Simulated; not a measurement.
GdSF

Computed with an electronic-structure code (plane waves, PAW, 500 eV cutoff): r²SCAN, scalar-relativistic, collinear spin, 6×6×4 k-mesh, Gaussian smearing of 0.05 eV; PAW files: the program's generated set soft_2.

```
CELL_PARAMETERS angstrom
3.83505 0.00000 0.00000
0.00000 3.83505 0.00000
0.00000 0.00000 6.86123
ATOMIC_POSITIONS crystal
Gd 0.50000 0.00000 0.22863
Gd 0.00000 0.50000 0.77137
S 0.50000 0.00000 0.64662
S 0.00000 0.50000 0.35338
F 0.00000 0.00000 0.00000
F 0.50000 0.50000 0.00000
```

The chain of runs began from a cell as deposited in COD, expanded in volume.

The geometry is fixed. Moments are started on Gd in several ways. Signs follow the order of those atoms.

The starts:
- ferromagnetic
- no spin polarisation
- antiferromagnetic in the cell, signs +-

Question: Which start ends lowest?

Answer: Lowest: ferromagnetic, though «antiferromagnetic in the cell, signs +-» lies within 0.6 meV/atom, too near to part.

```csv
start,largest typed moment (μB),ΔE (meV/atom),gap on the mesh (eV),P (GPa),final spin moments (μB)
ferromagnetic,7.61,0.0,1.44,0.0,Gd 6.92
no spin polarisation,0.00,2910.9,metal,0.1,none
"antiferromagnetic in the cell, signs +-",7.00,0.6,1.75,0.0,"Gd 6.92, -6.92"
```

One antiparallel order alone stands against the parallel one, so the ranking is far from complete.

The atoms aren't at rest in: no spin polarisation (forces up to 0.31 eV/Å), so relaxing would lower that row.

The row without spin polarisation prices the pairing of the open shell's electrons, not a magnetic ordering energy.

Only orders that fit these small cells were tried, so the real crystal's order may be another.

Hund's first rule gives Gd³⁺ with 7 f electrons 7 unpaired spins, a spin moment of 7 μB; the run has 6.92 μB on Gd (atomic spheres) and 7.08 f electrons on orthogonalised orbitals. The moment is close to the ion's, so in this run the shell is localised and nearly fully polarised.

Semilocal functionals without a U place occupied f levels too high and empty ones too low, so gaps that touch them come out too small. Spin–orbit coupling is left out. Site moments are of spin, integrated over atomic spheres.

Run times: 5 of the runs behind this (inputs of 6 atoms) needed 14 to 57 s of wall time each (median 25 s), on 4 threads of Intel Xeon Platinum 8488C (Sapphire Rapids). Of these: r2SCAN single point (3 runs), 14 to 57 s each; r2SCAN fixed-volume relaxation, 25 s. Launch command: `dft run input.yaml --threads 4 --pin off --max-ram 8192MiB --backend cpu --events-out ev --progress --plain --runs-dir out`. The times give a sense of scale, and aren't a controlled comparison. The hosts were shared, so the times are rough. The program was a development build.
